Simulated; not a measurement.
Wanted: the native input for a run.

```yaml
Task: elastic constants
Functional: PBEsol
Potentials_or_basis: built-in PAW
Cutoff: "420 eV (not typed: the program's choice for these potentials)"
k_mesh: 7 × 7 × 4
Occupations: fermi-dirac, width 0.05 eV
Spin: collinear spin, ferromagnetic start
Starting_moments: "[0.0, 0.0, 2.0] μB"
Atoms_under_strain: relaxed
```

Crystal: VSe2.

```
CELL_PARAMETERS angstrom
3.35500 0.00000 0.00000
-1.67750 2.90552 0.00000
0.00000 0.00000 6.13400
ATOMIC_POSITIONS crystal
Se 0.66667 0.33333 0.75000
Se 0.33333 0.66667 0.25000
V 0.00000 0.00000 0.00000
```

One way to write it, as run:

input.yaml

```yaml
crystal:
  lattice:
    - [3.355, 0.0, 0.0]
    - [-1.6775, 2.9055152297, 0.0]
    - [0.0, 0.0, 6.134]
  atoms:
    - { symbol: Se, position: [0.6666666667, 0.3333333333, 0.75] }
    - { symbol: Se, position: [0.3333333333, 0.6666666667, 0.25] }
    - { symbol: V, position: [0.0, 0.0, 0.0], spin: 2.0 }
hamiltonian:
  xc: pbesol
  pseudopotentials: { kind: paw }
magnetization:
  spin_polarized: true
kpoints:
  mp_grid: { grid: [7, 7, 4] }
scf:
  occupations: { method: fermi_dirac, width: 0.05 }
output:
  forces: true
  stress: true
elastic:
  mode: relaxed_ion
  stencil: two_point
```

Potentials or basis: built-in PAW.

Run with:

```console
$ dft run input.yaml --threads 2 --pin off --max-ram 5632MiB --backend cpu --events-out ev --progress --plain --runs-dir out
```

Results of the run:

```json
{"Pressure": "-2.3 GPa", "Band gap on the k mesh": "none (metal or under the smearing width)", "Net moment": "0.60 μB per cell", "Absolute moment": "0.78 μB per cell", "Site moments": "Se -0.03; V +0.57 μB", "Voigt bulk modulus": "36 GPa"}
```

Caveat: elastic constants of metals need much finer meshes, so these are rough; this functional lacks dispersion, which binds the layers, so the pressure and a relaxed spacing across them are unreliable; the PAW data sets come from PBE, with cores solved anew for the run's functional, which leaves a small shift of forces and pressure.

Run time: 83 s on 2 threads of AMD EPYC 7R13 Processor (Zen 3), on a shared host, peak memory 0.58 GiB.
